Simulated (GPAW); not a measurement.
Runs of GPAW 26.7.0 on SnO2 (Cassiterite). Symmetry: P4_2/mnm, No. 136, tetragonal system. Conventional cell: a = 4.738 Å, b = 4.738 Å, c = 3.187 Å, α = 90.00°, β = 90.00°, γ = 90.00°. Sn (site symmetry mmm) is surrounded by 6 O at 2.05 to 2.06 Å. O (site symmetry m2m) has 3 Sn at 2.05 to 2.06 Å as nearest neighbours. 

```tsv
task	level	potentials or basis	spin	cell	cutoff (eV)	smearing	eigensolver	maxiter	band path	band points	spin axis theta (degrees)	other keys	mesh quality	gap on the mesh (eV)	pressure (GPa)	largest force (eV/Å)
band structure	OLYP	PAW data sets generated in the run's folder for this functional, pw	SOC, no magnetisation	as given	800	fermi-dirac 0.05 eV	davidson	150	GXMGZRAZ,XR,MA	80	0	-	coarse	1.49	(a)	0.20
band structure	TASK	GPAW PAW data sets (gpaw-data 1.2.1), pw	SOC, no magnetisation	as given	800	fermi-dirac 0.05 eV	-	150	GXMGZRAZ,XR,MA	100	90	-	coarse	2.92	11.0	(b)
dielectric tensor	LDA	the program's PAW data sets (release 1.2.1) made for this functional, pw	off	atoms moved at random, drawn with an rms of 0.02 Å	650	fermi-dirac 0.05 eV	-	80	-	-	-	several, not listed	not flagged	1.16	-	-
energy-loss spectrum	LDA	the program's PAW data sets (release 1.2.1) made for this functional, pw	off	atoms moved at random, drawn with an rms of 0.02 Å	650	fermi-dirac 0.001 eV	-	150	-	-	-	-	coarse	1.16	-	-
single point	LDA	the program's PAW data sets (release 1.2.1) made for this functional, pw	off	atoms moved at random, drawn with an rms of 0.02 Å	650	fermi-dirac 0.01 eV	-	150	-	-	-	-	coarse	1.16	-4.9	0.67
relaxation of cell and atoms	PBEsol+D4	PAW data sets generated in the run's folder for this functional, pw	off	relaxed to -2 GPa	800	fermi-dirac 0.05 eV	-	150	-	-	-	-	coarse	1.02	-2.0	-
optical spectrum	LDA	the program's PAW data sets (release 1.2.1) made for this functional, pw	off	atoms moved at random, drawn with an rms of 0.02 Å	650	fermi-dirac 0.001 eV	-	150	-	-	-	-	not flagged	1.16	-	-
relaxation of cell and atoms	r2SCAN	GPAW PAW data sets (gpaw-data 1.2.1), pw	off	relaxed to 20 GPa	800	fermi-dirac 0.05 eV	-	150	-	-	-	-	coarse	2.88	20.1	0.02
relaxation of cell and atoms	mBEEF	GPAW PAW data sets (gpaw-data 1.2.1), pw	off	relaxed	800	fermi-dirac 0.05 eV	-	150	-	-	-	-	coarse	1.81	-0.1	0.02
```

Alike in all rows: k mesh 4 × 4 × 5.

Q: Fill in the values left out.

A: (a) 10.5; (b) 0.33.

Caveats: some runs use coarse meshes; spin-orbit coupling is left out, which moves the levels of the heavy elements (some runs); the PAW data sets were made with another functional, which shifts forces and pressure a little (some runs); the real-space grid changes only in steps as the cell moves (some runs); spin-orbit coupling was added after a scalar SCF, so levels and gaps hold it while energy, forces, pressure and moments don't (some runs); this program's spin-orbit splittings come out too wide for heavy elements (some runs); the long-wavelength limit can be off by a per cent or two (some runs); the dielectric constant isn't converged in the k mesh (some runs).

A k mesh can miss the band edges, and rows without SOC leave out spin-orbit coupling on Sn.

Runs at the PBE level aren't shown here.

Run times: 9 timed runs behind this (inputs of 6 atoms) took 80 s to 26 min of wall time each (median 9.1 min), on one thread of Arm Neoverse V1 or Arm Neoverse V2. Among them: LDA single point, 80 s; OLYP band structure, 2.7 min; PBEsol+D4 cell relaxation, 5.2 min; TASK band structure, 12 min; mBEEF cell relaxation, 24 min; r2SCAN cell relaxation, 26 min. The times give a sense of scale, and aren't a controlled comparison. The hosts were shared, so the times are rough.
